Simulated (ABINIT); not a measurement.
# RbAu in ABINIT: the effect of functional

The system is RbAu.

```xyz
2
Lattice="4.0980 0.0000 0.0000 0.0000 4.0980 0.0000 0.0000 0.0000 4.0980" Properties=species:S:1:pos:R:3 pbc="T T T"
Au    0.0000    0.0000    0.0000
Rb    2.0490    2.0490    2.0490
```

Alike in all runs:

| Quantity | Value |
| --- | --- |
| Program | ABINIT 10.8.3 (patched build) |
| Task | single point |
| Potentials or basis | SPMS NC PBE v1.0 |
| Cutoff | 490 eV |
| k mesh | 4 × 4 × 4 |
| Occupations | fixed |
| Spin | no spin polarisation |

```csv
functional,gap on the mesh (eV),pressure (GPa)
PBE0,1.13,1.0
PBEsol,?,?
HSE06,0.48,0.9
```

What does the run with functional PBEsol give?

gap on the mesh 0.16 eV; pressure -0.6 GPa.

Caveats: the potentials were made for another functional, which shifts forces and pressure; spin-orbit coupling is left out, which moves the levels of the heavy elements; Libxc's HSE differs a little from that of other programs (some runs).

A k mesh can miss the band edges.

Wall times with 2 atoms in the input: PBEsol single point, 2.4 s on 8 MPI ranks of Arm Neoverse V2; PBE0 single point, 7.5 min on 8 MPI ranks of Intel Xeon 6975P-C (Granite Rapids); HSE06 single point, 11 min on 8 MPI ranks of Arm Neoverse V2. This isn't a like-for-like benchmark. The hosts were shared, so the times are rough.
